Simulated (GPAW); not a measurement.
Runs of GPAW 26.7.0 on Fe. It takes space group Im-3m (No. 229, cubic). Conventional cell: a = 2.886 Å, b = 2.886 Å, c = 2.886 Å, α = 90.00°, β = 90.00°, γ = 90.00°. Fe (site symmetry m-3m) has 8 Fe at 2.50 Å as nearest neighbours. 

```csv
task,level,potentials or basis,cell,k mesh,optimizer,fmax,max steps,target pressure,convergence,gap on the mesh (eV),pressure (GPa),moment (μB)
relaxation of cell and atoms,PBEsol,"PAW data sets generated in the run's folder for this functional, pw",relaxed to 10 GPa,10 × 10 × 10,BFGS,0.02 eV/Å,60,10 GPa,density=1e-05 forces=0.0001,none,10.0,2.09
relaxation of cell and atoms,PBEsol,"PAW data sets generated in the run's folder for this functional, pw",relaxed,10 × 10 × 10,BFGS,0.02 eV/Å,60,-,density=1e-05 forces=0.0001,none,0.0,2.13
relaxation of cell and atoms,PBEsol,"PAW data sets generated in the run's folder for this functional, pw",relaxed to 2 GPa,10 × 10 × 10,BFGS,0.02 eV/Å,60,2 GPa,density=1e-05 forces=0.0001,none,2.0,2.12
relaxation of cell and atoms,PBEsol,"PAW data sets generated in the run's folder for this functional, pw",relaxed to 5 GPa,10 × 10 × 10,BFGS,0.02 eV/Å,60,5 GPa,density=1e-05 forces=0.0001,none,5.0,2.11
single point,PBE,"GPAW PAW data sets (gpaw-data 1.2.1), pw",as given,10 × 10 × 10,-,-,-,-,-,none,(a),2.16
single point,PBE,"GPAW PAW data sets (gpaw-data 1.2.1), pw",as given,13 × 13 × 13,-,-,-,-,-,none,(b),(c)
relaxation of cell and atoms,PBEsol,"PAW data sets generated in the run's folder for this functional, pw",relaxed to 30 GPa,10 × 10 × 10,BFGS,0.02 eV/Å,60,30 GPa,density=1e-05 forces=0.0001,none,29.8,1.93
relaxation of cell and atoms,PBEsol,"PAW data sets generated in the run's folder for this functional, pw",relaxed to 20 GPa,10 × 10 × 10,BFGS,0.02 eV/Å,60,20 GPa,density=1e-05 forces=0.0001,none,20.0,2.00
```

Alike in all rows: spin collinear, ferromagnetic start; cutoff (eV) 600; smearing fermi-dirac 0.05 eV.

Estimate the missing entries.

(a) -9.6; (b) -8.0; (c) 2.25.

Caveats: each step starts from the last one's moments, so a moment once lost doesn't come back (some runs); the real-space grid changes only in steps as the cell moves (some runs); the density grid can change from cell to cell, which puts small steps into energies and stress (some runs).

A gap of «none» marks a metal or a gap under the smearing width.

Wall-clock times: PBE single point (2 runs), 15 to 24 s each; PBEsol cell relaxation (6 runs), 47 to 49 s each. They ran on one thread of Arm Neoverse V1. Each time covers all that its run computed. The hosts were shared with other jobs, which can slow a run.
